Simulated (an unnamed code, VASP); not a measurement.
Two plane-wave programs on CdSe

INCAR

```
  ALGO = Fast
  EDIFF = 1E-6
  ENCUT = 520
  GGA = PE
  ISIF = 2
  ISMEAR = 0
  LASPH = T
  LCHARG = F
  LREAL = F
  LWAVE = F
  NBANDS = 26
  NELM = 100
  PREC = Accurate
  SIGMA = 0.1
```

KPOINTS

```
k-points
0
Gamma
  6 6 4
```

The input POSCAR:

```
CdSe
1.0
    4.5391913263      0.0000000000      0.0000000000
   -2.2695956631      3.9310550012      0.0000000000
    0.0000000000      0.0000000000      7.3384000339
Cd Se
2 2
Direct
    0.3333333300      0.6666666700      0.0082567711
    0.6666666700      0.3333333300      0.5082567711
    0.3333333300      0.6666666700      0.3667432289
    0.6666666700      0.3333333300      0.8667432289
```

Input for the unnamed code:

```yaml
crystal:
  lattice:
    - [4.5391913263, 0.0, 0.0]
    - [-2.2695956631, 3.9310550012, 0.0]
    - [0.0, 0.0, 7.3384000339]
  atoms:
    - { symbol: Cd, position: [0.33333333, 0.66666667, 0.0082567711] }
    - { symbol: Cd, position: [0.66666667, 0.33333333, 0.5082567711] }
    - { symbol: Se, position: [0.33333333, 0.66666667, 0.3667432289] }
    - { symbol: Se, position: [0.66666667, 0.33333333, 0.8667432289] }
basis:
  ecutwfc: 420
kpoints:
  mp_grid: { grid: [6, 6, 4] }
hamiltonian:
  xc: pbe
scf:
  occupations: { method: gaussian, width: 0.1 }
output:
  forces: true
  stress: true
  eigenvalues: true
```

Alike in both runs: task single point; functional PBE; k mesh 6 × 6 × 4; occupations gaussian, width 0.1 eV; no spin polarisation.

|  | VASP | unnamed code |
| --- | --- | --- |
| version | VASP 6.6.1 | unnamed code |
| potentials or method | VASP PAW PBE potentials, release 64 (Cd, Se) | scalar-relativistic, plane waves, PAW |
| plane-wave cutoff (eV) | 520 | 420 |
| valence electrons in the cell | 36 | 72 |

```tsv
	VASP	unnamed code	unnamed code less VASP
gap on the k mesh at the Fermi level (eV)	0.30	0.30	+0.003
least direct gap on the mesh (eV)	0.30	0.30	+0.003
pressure (GPa)	-2.9	-3.1	-0.17
largest component of the traceless stress (GPa)	1.68	1.60	-0.079
rms of the force components (eV/Å)	0.303	0.294	-0.0091
```

Atom by atom the forces differ by 0.009 eV/Å (rms over components). The two sets of potentials don't hold the same shells in valence.

How long it took:

|  | unnamed code | VASP |
| --- | --- | --- |
| wall time | 15 s | not given |
| run on | 1 thread | 1 core |
| processor | not recorded | Intel Xeon Platinum 8259CL (Skylake/Cascade Lake) |
| launch command | `dft run input.yaml --threads 1 --pin off --max-ram 1331MiB --backend cpu --events-out ev --progress --plain --runs-dir out` | `mpirun -np 1 vasp_std > vasp.out` |

Each run was timed once on a host shared with other jobs, which can slow it. A time includes anything else that the run computed. The unnamed code was a development build. These times show the scale of the cost.
